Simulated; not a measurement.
# BeCo: what the functional changes

Aim: hold the geometry of BeCo and change the functional (LDA, PBEsol, r²SCAN), with LAPW and PAW, to see how pressure and electronic structure move.

Computed with an electronic-structure code (DFT, scalar-relativistic, functionals as named in each step, unless a step's input says otherwise).

### 1 The system as given

Symmetry: Pm-3m, No. 221, cubic system. Conventional cell: a = 2.606 Å, b = 2.606 Å, c = 2.606 Å, α = 90.00°, β = 90.00°, γ = 90.00°. Around Be (site symmetry m-3m) lie 8 Co at 2.26 Å. Around Co (site symmetry m-3m) lie 8 Be at 2.26 Å.

Coordinates:

```
Be Co
1.0
     2.60600    0.00000    0.00000
     0.00000    2.60600    0.00000
     0.00000    0.00000    2.60600
Be Co
1 1
Direct
  0.00000 0.00000 0.00000
  0.50000 0.50000 0.50000
```

Atoms are numbered in the order of the input: Be1, Co2.

### 2 LDA, LAPW

input.yaml

```yaml
crystal:
  lattice:
    - [2.606, 0.0, 0.0]
    - [0.0, 2.606, 0.0]
    - [0.0, 0.0, 2.606]
  atoms:
    - { symbol: Be, position: [0.0, 0.0, 0.0] }
    - { symbol: Co, position: [0.5, 0.5, 0.5], spin: 2.0 }
magnetization:
  spin_polarized: true
kpoints:
  mp_grid: { grid: [14, 14, 14] }
  band_path:
    path:
      - [0.0, 0.0, 0.0]
      - [0.0, 0.5, 0.0]
      - [0.5, 0.5, 0.0]
      - [0.0, 0.0, 0.0]
      - [0.5, 0.5, 0.5]
      - [0.0, 0.5, 0.0]
      - [0.5, 0.5, 0.5]
      - [0.5, 0.5, 0.0]
    npoints: 5
scf:
  occupations: { method: fermi_dirac, width: 0.05 }
hamiltonian:
  xc: lda
  pseudopotentials: { kind: all_electron, lapw: { basis_error: 0.0005 } }
output:
  forces: true
  stress: true
  eigenvalues: true
```

### 3 LDA, PAW

Edit input.yaml of step 2 so:

```diff
@@ -27,3 +27,3 @@
   xc: lda
-  pseudopotentials: { kind: all_electron, lapw: { basis_error: 0.0005 } }
+  pseudopotentials: { kind: paw }
 output:
@@ -32 +32,2 @@
   eigenvalues: true
+  efg: { contact_densities: true }
```

### 4 PBEsol, LAPW

Edit input.yaml of step 3 so:

```diff
@@ -26,4 +26,4 @@
 hamiltonian:
-  xc: lda
-  pseudopotentials: { kind: paw }
+  xc: pbesol
+  pseudopotentials: { kind: all_electron, lapw: { basis_error: 0.0005 } }
 output:
@@ -32,2 +32 @@
   eigenvalues: true
-  efg: { contact_densities: true }
```

### 5 PBEsol, PAW

Edit input.yaml of step 4 so:

```diff
@@ -27,3 +27,3 @@
   xc: pbesol
-  pseudopotentials: { kind: all_electron, lapw: { basis_error: 0.0005 } }
+  pseudopotentials: { kind: paw }
 output:
@@ -32 +32,2 @@
   eigenvalues: true
+  efg: { contact_densities: true }
```

### 6 r²SCAN, LAPW

Edit input.yaml of step 5 so:

```diff
@@ -26,4 +26,4 @@
 hamiltonian:
-  xc: pbesol
-  pseudopotentials: { kind: paw }
+  xc: r2scan
+  pseudopotentials: { kind: all_electron, lapw: { basis_error: 0.0005 } }
 output:
@@ -32,2 +32 @@
   eigenvalues: true
-  efg: { contact_densities: true }
```

### 7 r²SCAN, PAW

Edit input.yaml of step 6 so:

```diff
@@ -27,3 +27,3 @@
   xc: r2scan
-  pseudopotentials: { kind: all_electron, lapw: { basis_error: 0.0005 } }
+  pseudopotentials: { kind: paw }
 output:
@@ -32 +32,2 @@
   eigenvalues: true
+  efg: { contact_densities: true }
```

(Steps that only read results are left out.)

Q: Predict the outcome of this session. Wanted: pressure, LDA; pressure, PBEsol; pressure, r²SCAN.

As calculated:

| quantity | value |
| --- | --- |
| pressure, LDA (LAPW) | -15.72 GPa |
| pressure, PBEsol (LAPW) | -9.14 GPa |
| pressure, r²SCAN (LAPW) | -7.23 GPa |

In words: LAPW pressures run LDA (-15.7 GPa) < PBEsol (-9.1 GPa) < r²SCAN (-7.2 GPa); a lower pressure means a smaller equilibrium volume. Over the pairs set side by side here (LDA, PBEsol, r²SCAN), PAW stays within 0.14 GPa of LAPW. Other magnetic orders may lie lower; this is the state that the run reached. With one magnetic atom in the cell only ferromagnetic order fits; the real order can differ.

Time and hardware: 6 timed runs behind this (inputs of 2 atoms) took 9.7 to 80 s of wall time each (median 34 s), on one thread (processor not recorded). The program was a development build.
